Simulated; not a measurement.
The cell is COD entry 1011378, as deposited and not checked against the literature; nothing was relaxed. It is an old determination, and later ones may differ.

Input and log of a run on Na2Se: DFT, PBE, all-electron LAPW, scalar-relativistic.

```yaml
crystal:
  lattice:
    - [0.0, 3.4045, 3.4045]
    - [3.4045, 0.0, 3.4045]
    - [3.4045, 3.4045, 0.0]
  atoms:
    - { symbol: Na, position: [0.25, 0.25, 0.25] }
    - { symbol: Na, position: [0.75, 0.75, 0.75] }
    - { symbol: Se, position: [0.0, 0.0, 0.0] }
kpoints:
  mp_grid: { grid: [7, 7, 7] }
  band_path:
    path:
      - [0.0, 0.0, 0.0]
      - [0.5, 0.0, 0.5]
      - [0.625, 0.25, 0.625]
      - [0.375, 0.375, 0.75]
      - [0.0, 0.0, 0.0]
      - [0.5, 0.5, 0.5]
      - [0.5, 0.25, 0.75]
      - [0.5, 0.0, 0.5]
    npoints: 8
scf:
  occupations: { method: fermi_dirac, width: 0.03 }
hamiltonian:
  xc: pbe
  pseudopotentials: { kind: all_electron, lapw: { basis_error: 0.0005 } }
output:
  forces: true
  stress: true
  eigenvalues: true
  fatbands: true
  populations: true
  dos: { projected: true, de: 0.2, e_range: [-14, 8] }
```

The log:

```
Na: projections on atomic orbitals take those of the free atom 1s2 2s2 2p6 3s1, of charge +0.00 (hamiltonian.pseudopotentials.projection_atoms)
Se: projections on atomic orbitals take those of the free atom 1s2 2s2 2p6 3s2 3p6 3d10 4s2 4p4, of charge +0.00 (hamiltonian.pseudopotentials.projection_atoms)
LAPW: plane waves up to 6.761 Å⁻¹, error target 5.0e-4 eV per atom; small_component_spin mean_spin; Na in spheres of 1.424 Å, 9 of its electrons in bands, Dirac shells []; Se in spheres of 1.524 Å, 24 of its electrons in bands, Dirac shells []
Engine: dft
Pseudopotentials: kind: all_electron
Pseudopotential: Na, LAPW, valence charge 9, Koelling and Harmon's equation, gaussian nucleus
Pseudopotential: Se, LAPW, valence charge 24, Koelling and Harmon's equation, gaussian nucleus
Functional definition: PBE
  parameter kappa = 0.804
  parameter beta = 0.06672455060314922
  exchange = pbe_x(kappa = kappa, mu = beta*pi^2/3)
  correlation = pbe_c(beta = beta)
Crystal: 3 atoms, lattice volume = 78.921 Å³
Basis set: ecut = 174.17984674554643 eV, 411 PW (Γ), exchange–correlation at level 2
Bands: 26, of which v1, the nominal top of the filled ones, is band 21 counted from 1 (20 counted from 0)
Symmetry: 48 space group operations
Space group: Fm-3m (ITA 225), of the structure as read, at distance tolerance 4.3e-5 Å
k-points: 20 of 343
Non-local potential: Na, projectors of the file, none
Non-local potential: Se, projectors of the file, none
Initial density: superposition of atomic densities (chi_scale 0.1, normalization cell, long waves kept (reshape's long-wave potential 0.00 eV rms))
Initial wavefunctions: plane waves of lowest kinetic energy (no species holds an atomic orbital)
Functional: x = pbe(κ = 0.804, μ = 0.2195149727645171), c = pbe(β = 0.06672455060314922)
iter 1 solved again at ethr=3.70e-3 eV; its pass at ethr=1.00e-1 eV (dr2=1.55e0 eV) is discarded
SCF iter   1: F=—  HF=-74969.609615 eV  |F-HF|=—  |Δ(HF+E_count)|=         —  Δρ=2.59e-2  dr2=1.55e0  ethr=3.70e-3  ⟨swp⟩=2.0  Hψ=3255  notcnv=0
preconditioner: auto → none  [insulator: Δε(μ)=2.919 eV  Ē_g=10.556 eV  σ=0.030 eV  W_gap=1.00  n_scr=14 (ndim 8)  ℏωp=11.8 eV  f_vac=0.076  D(μ)=0.00/eV (n_scr^D=0)  ε∞_Penn≈2.3]
iter 2 solved again at ethr=4.11e-5 eV; its pass at ethr=3.70e-3 eV (dr2=1.73e-2 eV) is discarded
SCF iter   2: F=—  HF=-74969.041474 eV  |F-HF|=—  |Δ(HF+E_count)|=   5.68e-1  Δρ=4.39e-3  dr2=1.72e-2  ethr=4.11e-5  ⟨swp⟩=2.1  Hψ=2720  notcnv=0
SCF iter   3: F=—  HF=-74969.022211 eV  |F-HF|=—  |Δ(HF+E_count)|=         —  Δρ=3.17e-3  dr2=2.11e-2  ethr=4.11e-5  ⟨swp⟩=3.0  Hψ=1621  notcnv=0
the basis was enlarged: its passes take 367.5 KiB over the memory plan, 1 of 1 planned eigensolver slots
SCF iter   4: F=—  HF=-74969.027435 eV  |F-HF|=—  |Δ(HF+E_count)|=   5.22e-3  Δρ=1.44e-3  dr2=4.45e-3  ethr=4.11e-5  ⟨swp⟩=2.0  Hψ=1580  notcnv=0
SCF iter   5: F=—  HF=-74969.027938 eV  |F-HF|=—  |Δ(HF+E_count)|=   5.04e-4  Δρ=3.47e-4  dr2=2.53e-4  ethr=1.06e-5  ⟨swp⟩=2.6  Hψ=1592  notcnv=0
SCF iter   6: F=—  HF=-74969.028105 eV  |F-HF|=—  |Δ(HF+E_count)|=   1.67e-4  Δρ=4.64e-5  dr2=4.08e-6  ethr=6.03e-7  ⟨swp⟩=3.0  Hψ=1529  notcnv=0
SCF iter   7: F=-74969.028110 eV  HF=-74969.028109 eV  |F-HF|=1.07e-7  |Δ(HF+E_count)|=   4.16e-6  Δρ=4.82e-6  dr2=3.75e-8  ethr=9.70e-9  ⟨swp⟩=3.0  Hψ=1541  notcnv=0
SCF 1 converged in 7 iterations: F = -74969.028110 eV  dr2 = 3.75e-8
NSCF: frozen V_eff on 57 k-points
SCF converged after 7 iterations
Free energy (F): -74969.028110 eV
Harris-Foulkes:  -74969.028109 eV  (|F-HF|=1.07e-7)
Internal energy: -74969.028110 eV  (E = F + TS)
E sigma→0 (E₀):  -74969.028110 eV
Fermi energy:    3.805592 eV
--- Per-component energies (eV) ---
  E_band       = -2115.121894
  E_kinetic    = 76542.234148
  E_xc         = -3179.970938
  E_electrostatic = -148331.291320  (all electrons and nuclei)
  E_smearing   = -0.000000  (= −TS)
  E_closure    = 0.000000  (closes the sum)
  E_atoms      = -74959.712743  (free atoms, spherical and without spin; not in F)
  Σ components = -74969.028110   (vs F -74969.028110, Δ=0.00e0)
  Basis errors (estimates in eV, not in F): energy 2.0e-4 per atom: plane waves 1.7e-4 (9.7e-5 summed), levels above the bands 6.3e-107, relativity 3.7e-9, radial functions 2.5e-5, core shells 2.6e-14; eigenvalues (radial functions only) 2.8e-6; not estimated: angular momenta, meshes, grids; target (lapw.basis_error) 5.0e-4; muffin-tin radii Na 1.424 Å, Se 1.524 Å
--- Forces (eV/Å), atoms counted from 1 ---
  atom   1  Na     0.00000000    -0.00000000    -0.00000000
  atom   2  Na     0.00000000     0.00000000     0.00000000
  atom   3  Se    -0.00000000     0.00000000    -0.00000000
  max |Σ_I F_I| component: 9.25e-18 eV/Å
--- Stress (GPa, compression-positive) ---
        0.450884      -0.000000       0.000000
       -0.000000       0.450884       0.000000
        0.000000       0.000000       0.450884
  P = ⅓ Tr σ = 0.4509 GPa (4.509 kbar)
--- Band table (eV; the first three rows and the last of 20) ---
  k-point 0: bands = ["-202.7279", "-142.1937", "-142.1937", "-142.1937", "-47.8844", "-47.8775", "-42.4081", "-42.4081", "-42.4081", "-42.4056", "-42.4056", "-19.8233", "-19.8233", "-19.8233", "-19.7863", "-19.7863", "-19.7863", "-7.8387", "2.7352", "2.7352", "2.7352", "4.7962", "9.7772", "9.7772", "9.7772", "11.5627"]
  k-point 1: bands = ["-202.7279", "-142.1937", "-142.1937", "-142.1937", "-47.8840", "-47.8778", "-42.4081", "-42.4081", "-42.4081", "-42.4056", "-42.4056", "-19.8221", "-19.8216", "-19.8216", "-19.7890", "-19.7883", "-19.7883", "-7.8030", "2.2208", "2.7038", "2.7038", "5.4345", "9.5228", "9.8968", "9.8968", "11.0762"]
  k-point 2: bands = ["-202.7279", "-142.1937", "-142.1937", "-142.1937", "-47.8830", "-47.8787", "-42.4081", "-42.4081", "-42.4081", "-42.4056", "-42.4056", "-19.8186", "-19.8167", "-19.8167", "-19.7959", "-19.7936", "-19.7936", "-7.7209", "1.4933", "2.6364", "2.6364", "6.3731", "9.1767", "9.6659", "9.6659", "11.4484"]
  k-point 19: bands = ["-202.7279", "-142.1937", "-142.1937", "-142.1937", "-47.8810", "-47.8807", "-42.4081", "-42.4081", "-42.4081", "-42.4056", "-42.4056", "-19.8371", "-19.8315", "-19.8120", "-19.8003", "-19.7820", "-19.7789", "-7.5848", "1.5571", "1.6395", "2.2177", "7.2757", "8.7844", "9.7642", "9.8901", "11.9129"]
--- Löwdin populations: 3 sites ---
  site symbol       q [e]
     0     Na     10.3843
     1     Na     10.3843
     2     Se     35.1531
  spilling = 0.001400 (of n_electrons = 56.000000)
```

Cost: the run behind this (3 atoms in its input) took 10 s on one thread (processor not recorded). The program was a development build.
